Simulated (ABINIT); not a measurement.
Here is an ABINIT 10.8.3 (patched build) calculation.

File run.abi:

```
# Datasets: one volume each
ndtset 7
getwfk -1
scalecart1 3*0.9795861087
scalecart2 3*0.9864848297
scalecart3 3*0.9932883884
scalecart4 3*1.0000000000
scalecart5 3*1.0066227096
scalecart6 3*1.0131594038
scalecart7 3*1.0196128224

# Pseudopotentials
pp_dirpath "./"
pseudos "Ge.GGA_PBE-JTH.xml, Mg.GGA_PBE-JTH.xml"

# Structure
acell 8.5225269673 8.5225269673 8.5225269673
rprim
     0.0000000000     0.7071067812     0.7071067812
     0.7071067812     0.0000000000     0.7071067812
     0.7071067812     0.7071067812     0.0000000000
ntypat 2
znucl 32 12
natom 3
typat 1 2 2
xred
     0.0000000000     0.0000000000     0.0000000000
     0.7500000000     0.7500000000     0.7500000000
     0.2500000000     0.2500000000     0.2500000000

# Plane-wave basis
ecut 26.0
pawecutdg 48.0
pawxcdev 0

# k points
kptopt 1
ngkpt 7 7 7
nshiftk 1
shiftk 0.0 0.0 0.0

# Exchange and correlation
ixc 23

# Bands and occupations
nband 21
occopt 3
tsmear 0.00183747

# SCF cycle
nstep 100
tolvrs 1.0e-9

# Output
iomode 3
prtwf 1
prtden 0
prteig 0
prtebands 0
enunit 1
```

Potentials or basis: JTH PAW PBE v2.0.

Run with:

```console
$ abinit run.abi > log 2>&1
```

Predict the pressure derivative of the bulk modulus.

4.2.

Predict the bulk modulus.

53 GPa.

Predict the equilibrium volume.

21.52 Å³/atom.

Energy against volume, from the lowest point:
```
volume (Å³/atom)  energy (meV/atom)
          20.324              12.02
          20.756               4.67
          21.188               0.80
          21.621               0.00
          22.053               1.99
          22.486               6.48
          22.918              13.25
```

Caveat: pressures at fixed basis lie under the slope of the energies; the PAW data sets were made with another functional, which shifts forces and pressure a little.

The WC equation of state behind this (3 atoms in its input) took 4.8 min of wall time on one thread of Arm Neoverse V1. The host was shared, so the time is rough.
